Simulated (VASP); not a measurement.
## Cs2O: equation of state with PBE

Cs2O:

```
Cs O
1.0
     2.12800    1.22860    6.33000
    -2.12800    1.22860    6.33000
     0.00000   -2.45720    6.33000
Cs O
2 1
Direct
  0.74400 0.74400 0.74400
  0.25600 0.25600 0.25600
  0.00000 0.00000 0.00000
```

- Program: VASP 6.6.1
- Task: equation of state
- Functional: PBE
- Potentials or basis: VASP PAW PBE potentials, release 64 (Cs_sv, O)
- Cutoff: 520 eV
- k mesh: 7 × 7 × 7
- Occupations: fermi-dirac, width 0.05 eV
- Spin: no spin polarisation

```
Equilibrium volume                        : 34.93 Å³/atom
Bulk modulus at fixed shape and positions : 19.7 GPa
Pressure derivative of the bulk modulus   : 4.9
```

Energy against volume, from the lowest point:
```
volume (Å³/atom)  energy (meV/atom)
          31.113              32.07
          31.775              20.99
          32.437              12.55
          33.099               6.47
          33.761               2.50
          34.423               0.41
          35.085               0.00
```

All runs of the series together: 24 min on 1 thread of Intel(R) Xeon(R) Platinum 8559C (Emerald Rapids), on a shared host.

Caveat: the cell was scaled at fixed shape and fractional positions, which overstates the stiffness of a crystal with free parameters, most of all of layers and chains. The run has no spin-orbit coupling, so splittings on Cs are missing.
